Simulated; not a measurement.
# MgZn4O5, one structure, two calculations

Cell: a computed structure from the Materials Project (it need not be an observed phase), taken as it stands.

```yaml
crystal:
  lattice:
    - [3.24982, 0.00000, 0.00000]
    - [-1.62491, 2.81442, 0.00000]
    - [0.00000, 0.00000, 25.92120]
  atoms:
    - { symbol: Mg, position: [0.33333, 0.66667, 0.27635] }
    - { symbol: Mg, position: [0.33333, 0.66667, 0.07759] }
    - { symbol: Zn, position: [0.00000, 0.00000, 0.97693] }
    - { symbol: Zn, position: [0.00000, 0.00000, 0.77630] }
    - { symbol: Zn, position: [0.00000, 0.00000, 0.57564] }
    - { symbol: Zn, position: [0.00000, 0.00000, 0.37486] }
    - { symbol: Zn, position: [0.00000, 0.00000, 0.17574] }
    - { symbol: Zn, position: [0.33333, 0.66667, 0.87671] }
    - { symbol: Zn, position: [0.33333, 0.66667, 0.67598] }
    - { symbol: Zn, position: [0.33333, 0.66667, 0.47530] }
    - { symbol: O, position: [0.00000, 0.00000, 0.90042] }
    - { symbol: O, position: [0.00000, 0.00000, 0.69969] }
    - { symbol: O, position: [0.00000, 0.00000, 0.49901] }
    - { symbol: O, position: [0.00000, 0.00000, 0.29840] }
    - { symbol: O, position: [0.00000, 0.00000, 0.09952] }
    - { symbol: O, position: [0.33333, 0.66667, 0.80005] }
    - { symbol: O, position: [0.33333, 0.66667, 0.59935] }
    - { symbol: O, position: [0.33333, 0.66667, 0.39865] }
    - { symbol: O, position: [0.33333, 0.66667, 0.20009] }
    - { symbol: O, position: [0.33333, 0.66667, 0.00129] }
```

Atom numbers follow the list; atoms alike are taken as one site, whose name carries the number of the first.

First run. The numbers come from a DFT calculation (PBE, plane waves and PAW, scalar-relativistic, 420 eV cutoff, Γ-centred 8×8×1 k-points, Fermi–Dirac smearing 0.02 eV).

| site | atom | V_zz (10²¹ V/m²) | η |
| --- | --- | --- | --- |
| Mg1 | 1 | 0.56 | 0.00 |
| Mg2 | 2 | 0.58 | 0.00 |
| Zn3 | 3 | 0.41 | 0.00 |
| Zn4 | 4 | 0.68 | 0.00 |
| Zn5 | 5 | 0.70 | 0.00 |
| Zn7 | 7 | -0.13 | 0.00 |
| Zn8 | 8 | 0.72 | 0.00 |
| Zn9 | 9 | 0.70 | 0.00 |
| Zn10 | 10 | 0.73 | 0.00 |
| O14 | 14 | 3.50 | 0.00 |
| O15 | 15 | 3.48 | 0.00 |
| O18 | 18 | -0.27 | 0.00 |
| O19 | 19 | -3.61 | 0.00 |
| O20 | 20 | -3.66 | 0.00 |

Second run. The same atoms and settings, except that the functional is r2SCAN and the cutoff is 500 eV.

(1) What does the second run give?

## Answers

(1) 

```tsv
site	atom	V_zz	η	change of V_zz
Mg1	1	0.57	0.00	+0.01
Mg2	2	0.59	0.00	+0.01
Zn3	3	0.44	0.00	+0.03
Zn4	4	0.70	0.00	+0.02
Zn5	5	0.72	0.00	+0.02
Zn7	7	-0.12	0.00	+0.01
Zn8	8	0.74	0.00	+0.02
Zn9	9	0.72	0.00	+0.02
Zn10	10	0.75	0.00	+0.02
O14	14	3.37	0.00	-0.13
O15	15	3.35	0.00	-0.13
O18	18	-0.26	0.00	+0.01
O19	19	-3.48	0.00	+0.13
O20	20	-3.53	0.00	+0.13
```

The largest change of V_zz is on O15, from 3.48 to 3.35. In per cent, |V_zz| changes by +2 on Mg, +2 to +3 on Zn, -4 to -3 on O (all sites that start above 0.5). The table leaves out 6 of the 20 sites, with |V_zz| up to 0.34; their tensors move by 0.01 at most along any direction. The statements above cover all sites.

For the first run: At this cell the PBE pressure is 5 GPa, so with PBE the cell would grow if it were relaxed. The entry's cell may itself be off.
For the second run: With these PAW files V_zz is typically within 2 to 3 % of all-electron values, but misses above 10 % occur on Zn.

Time and hardware: of two timed runs behind this (inputs of 20 atoms), the shorter took 50 s of wall time and the longer 94 s, on one thread of Arm Neoverse V1. Launch command: `dft run input.yaml --threads 1 --pin off --max-ram 2560MiB --backend cpu --events-out ev --progress --plain --runs-dir out`. The hosts were shared, so the times are rough. The program was a development build.
